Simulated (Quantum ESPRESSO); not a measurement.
# AlRh in Quantum ESPRESSO: convergence with k mesh

Input of the first run (k mesh 1 × 1 × 1); the others differ in this setting and in those tied to it:

The input pw.in:

```
&CONTROL
  calculation = 'scf'
  prefix = 'pwscf'
  outdir = './tmp'
  pseudo_dir = './pseudo'
  tprnfor = .true.
  tstress = .true.
  disk_io = 'nowf'
/
&SYSTEM
  ibrav = 0
  nat = 2
  ntyp = 2
  ecutwfc = 45
  ecutrho = 360
  nbnd = 15
  occupations = 'smearing'
  smearing = 'fd'
  degauss = 0.00367493
/
&ELECTRONS
  conv_thr = 4d-10
  electron_maxstep = 120
  mixing_beta = 0.5
/
ATOMIC_SPECIES
Rh   102.9055 rh_pbesol_v1.4.uspp.F.UPF
Al    26.9815 al_pbesol_v1.uspp.F.UPF
CELL_PARAMETERS angstrom
   2.9773224700    0.0000000000    0.0000000000
   0.0000000000    2.9773224700    0.0000000000
   0.0000000000    0.0000000000    2.9773224700
ATOMIC_POSITIONS crystal
Rh     0.4925470000    0.4982110000    0.5052790000
Al     0.0443140000   -0.0157420000    0.0602890000
K_POINTS automatic
1 1 1 0 0 0
```

Potentials or basis: GBRV 1.5 PBEsol.

Launch:

```bash
$ OMP_NUM_THREADS=1 pw.x -in pw.in > pw.out
```

The cell isn't the ideal one: atoms moved at random, drawn with an rms of 0.15 Å.

The cell comes from a database or a generator and needn't be the stable form of this composition.

Hardware: 1 thread of Arm Neoverse V2 (shared host).

```tsv
k mesh	energy less the tightest run, at zero smearing (meV/atom)	pressure (GPa)	largest force (eV/Å)	gap on the mesh (eV)	SCF cycles	CPU time (s)	peak memory (GiB)
1 × 1 × 1	-50.04	2.89	1.303	3.362	9	3.9	0.13
3 × 3 × 3	-147.71	0.60	1.512	2.250	9	5.3	0.14
4 × 4 × 4	80.09	5.49	1.636	0.000	10	8.7	0.14
5 × 5 × 5	-10.81	2.85	1.624	0.000	9	11	0.15
7 × 7 × 7	0.11	2.85	1.627	0.000	9	24	0.17
8 × 8 × 8	4.81	3.19	1.633	0.000	10	38	0.19
9 × 9 × 9	-2.64	2.92	1.637	0.000	10	51	0.21
11 × 11 × 11	0.69	3.10	1.640	0.000	10	90	0.28
13 × 13 × 13	0.00	3.01	1.639	0.000	10	140	0.37
```

Against the tightest run, the energy stays within 1 meV/atom from 11 × 11 × 11 on; the pressure stays within 0.1 GPa from 9 × 9 × 9 on; the largest force stays within 0.005 eV/Å from 9 × 9 × 9 on; the gap on the mesh stays within 0.01 eV from 4 × 4 × 4 on. Meshes of other sizes hit other points, so gaps and Fermi surfaces needn't settle smoothly. The tightest run that finished is the yardstick and may itself not be fully converged.

The version of Quantum ESPRESSO was 7.5.
